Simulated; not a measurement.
# Ti2AlC: properties at the relaxed cell

An exercise on one series of results from a longer session: the logs are not shown, and one member is left open.

Method: DFT PBE, scalar-relativistic, plane waves, PAW.

1 further run of the same task is left out (set aside as unsound or not needed).

## The structure to begin with

Symmetry: P6_3/mmc, No. 194, hexagonal system. Conventional cell: a = 3.066 Å, b = 3.066 Å, c = 13.740 Å, α = 90.00°, β = 90.00°, γ = 120.00°. Around Ti (site symmetry 3m) lie 3 C at 2.11 Å. Al (site symmetry -6m2) has 6 Ti at 2.89 Å and 6 Al at 3.07 Å as nearest neighbours. C (site symmetry -3m) is surrounded by 6 Ti at 2.11 Å.

As a file:

```
Ti Al C
1.0
     3.06608    0.00000    0.00000
    -1.53304    2.65530    0.00000
     0.00000    0.00000   13.73959
Ti Al C
4 2 2
Cartesian
  0.0000 1.7702 1.1451
  1.5330 0.8851 8.0149
  1.5330 0.8851 12.5945
  0.0000 1.7702 5.7247
  0.0000 1.7702 10.3047
  1.5330 0.8851 3.4349
  0.0000 0.0000 0.0000
  0.0000 0.0000 6.8698
```

It goes back to an entry of the Materials Project, which need not be the stable form.

It is the result of an earlier relaxation at this level (volume 13.98 Å³/atom; gap on the mesh: none (metal)).

The first run:

input.yaml reads:

```yaml
crystal:
  lattice:
    - [3.035109392, 0.0, 0.0]
    - [-1.517554696, 2.6284818368, 0.0]
    - [0.0, 0.0, 13.6007973024]
  atoms:
    - { symbol: Ti, position: [0.3333333333, 0.6666666667, 0.0833421472] }
    - { symbol: Ti, position: [0.6666666667, 0.3333333333, 0.5833421472] }
    - { symbol: Ti, position: [0.6666666667, 0.3333333333, 0.9166578528] }
    - { symbol: Ti, position: [0.3333333333, 0.6666666667, 0.4166578528] }
    - { symbol: Al, position: [0.3333333333, 0.6666666667, 0.75] }
    - { symbol: Al, position: [0.6666666667, 0.3333333333, 0.25] }
    - { symbol: C, position: [0.0, 0.0, 0.0] }
    - { symbol: C, position: [0.0, 0.0, 0.5] }
basis:
  ecutwfc: 420
kpoints:
  mp_grid: { grid: [15, 15, 4] }
hamiltonian:
  xc: pbe
scf:
  occupations: { method: gaussian, width: 0.1 }
output:
  forces: true
  stress: true
  eigenvalues: true
relax:
  adjacent_minimum: "off"
  f_tol: 0.01
  max_steps: 30
  cell: { stress_tol: 0.1, fix: [volume] }
```

On the command line:

```console
dft run input.yaml --threads 2 --pin off --max-ram 5120MiB --backend cpu --events-out ev --progress --plain --runs-dir out
```

Steps of the session up to this table: Point at V/V0 = 0.97; Volume × 1.03; Point at V/V0 = 0.94; Point at V/V0 = 1.06; Volume × 0.91; Point at V/V0 = 1.10; Volume × 0.88.

One of the session's tables, all rows but one given; the rest of the session is left out.

It belongs to the step «Equation of state». 

```
volume (Å³/atom)  energy above the lowest point (meV/atom)  pressure (GPa)
          12.305                                     108.0           22.99
          12.724                                      57.4           15.84
          13.143                                      24.1            9.71
          13.563                                       5.7            4.48
          13.982                                       0.0            0.02
          14.402                                         ?               ?
          14.821                                      19.3           -7.01
          15.381                                      50.2          -10.54
```

**Question.** Estimate the row for volume (Å³/atom) = 14.402.

Worked estimate for «energy above the lowest point (meV/atom)». A straight line through the neighbours (13.982, 0.0) and (14.821, 19.3) gives 0.0 + (19.3 − 0.0) × (14.402 − 13.982) / (14.821 − 13.982) = 9.7; a parabola fitted to 4 rows on both sides gives 5.3.

As computed: energy above the lowest point (meV/atom): 5.1; pressure (GPa): -3.78. In «energy above the lowest point (meV/atom)» the line misses by +4.6 and the parabola by +0.2.

Cost: 7 of the runs behind this (PBE fixed-volume relaxation; inputs of 8 atoms) took 62 to 74 s of wall time each (median 70 s), on 2 threads of Intel Xeon Platinum 8259CL (Skylake/Cascade Lake). The hosts were shared, and the program was a development build.
